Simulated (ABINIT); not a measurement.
InTe:

```
Te In
1.0
     0.00000    3.08000    3.08000
     3.08000    0.00000    3.08000
     3.08000    3.08000    0.00000
Te In
1 1
Direct
  0.50000 0.50000 0.50000
  0.00000 0.00000 0.00000
```

```yaml
Program: ABINIT 10.8.3 (patched build)
Task: relaxation of cell and atoms
Functional: PBE
Potentials_or_basis: JTH PAW PBE v2.0
Cutoff: 599 eV
k_mesh: 8 × 8 × 8
Occupations: fermi-dirac, width 0.05 eV
Spin: no spin polarisation
```

At the start: pressure 3.0 GPa; volume 29.22 Å³/atom.

Where does the relaxation end?

Over 5 steps the energy falls by 16.7 meV/atom and the volume is 31.12 Å³/atom (+6.5 %); space group Fm-3m (No. 225, to 0.05 Å).

The path:
```tsv
step	energy change (eV)	largest force (eV/Å)	pressure (GPa)	volume (Å³)
1	0.0000	0.0000	2.98	58.44
2	-0.0092	0.0000	2.49	58.97
3	-0.0332	0.0000	0.21	61.93
4	-0.0335	0.0000	0.02	62.22
5	-0.0335	0.0000	0.00	62.24
```

Final structure:
```
Te In
1.0
     0.00000    3.14547    3.14547
     3.14547    0.00000    3.14547
     3.14547    3.14547    0.00000
Te In
1 1
Cartesian
  3.1455 3.1455 3.1455
  0.0000 0.0000 0.0000
```

Time and hardware: the PBE cell relaxation behind this (2 atoms in its input) took 2 min on one thread of Arm Neoverse V2. Launch command: `abinit run.abi > log 2>&1`. The host was shared with other jobs.
